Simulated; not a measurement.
Debugging a calculation of CoSn2

The input below was meant for crystalline CoSn2, with PBEsol, plane waves and PAW.

```yaml
crystal:
  lattice:
    - [-3.1825, 3.1825, 2.7285]
    - [3.1825, -3.1825, 2.7285]
    - [3.1825, 3.1825, -2.7285]
  atoms:
    - { symbol: Co, position: [0.25, 0.25, 0.0] }
    - { symbol: Co, position: [0.75, 0.75, 0.0] }
    - { symbol: Sn, position: [0.658, 0.158, 0.816] }
    - { symbol: Sn, position: [0.158, 0.342, 0.5] }
    - { symbol: Sn, position: [0.342, 0.842, 0.184] }
    - { symbol: Sn, position: [0.842, 0.658, 0.5] }
basis:
  ecutwfc: 420
kpoints:
  mp_grid: { grid: [8, 8, 8] }
hamiltonian:
  xc: optb88
scf:
  occupations: { method: gaussian, width: 0.1 }
output:
  forces: true
  stress: true
  eigenvalues: true
```

Command:

```bash
dft run input.yaml --threads 1 --pin off --max-ram 2560MiB --backend cpu --events-out ev --progress --plain --runs-dir out
```

Output, shortened:

```text
Error: YAML parse error: error: line 18 column 7: hamiltonian.xc: unknown variant `optb88`, expected one of `lda`, `lda-pw`, `pw92`, `pbe`, `pbesol`, `rpbe`, `revpbe`, `blyp`, `pbe0`, `revpbe0`, `b3lyp`, `b3lyp5`, `hse06`, `wpbeh`, `hiss`, `lc_wpbe`, `cam_b3lyp`, `hf`, `r2scan`, `r2scanh`, `r2scan0`, `r2scan50`
  --> <input>:18:7
   |
16 |   mp_grid: { grid: [8, 8, 8] }
17 | hamiltonian:
18 |   xc: optb88
   |       ^ hamiltonian.xc: unknown variant `optb88`, expected one of `lda`, `lda-pw`, `pw92`, `pbe`, `pbesol`, `rpbe`, `revpbe`, `blyp`, `pbe0`, `revpbe0`, `b3lyp`, `b3lyp5`, `hse06`, `wpbeh`, `hiss`, `lc_wpbe`, `cam_b3lyp`, `hf`, `r2scan`, `r2scanh`, `r2scan0`, `r2scan50`
19 | scf:
20 |   occupations: { method: gaussian, width: 0.1 }
   |
```

**Question.** Why did this happen?

**Answer.** The fault is a functional's name that the program doesn't know. The name isn't in the program's list. The cure is a listed name.

Fix:

```diff
 hamiltonian:
-  xc: optb88
+  xc: pbesol
```

The mended run converges, with no gap, a largest force of 0.873 eV/Å.

Time of the mended run: 19 s on 1 thread of Intel(R) Xeon(R) Platinum 8488C (Sapphire Rapids) (shared host), peak memory 0.57 GiB.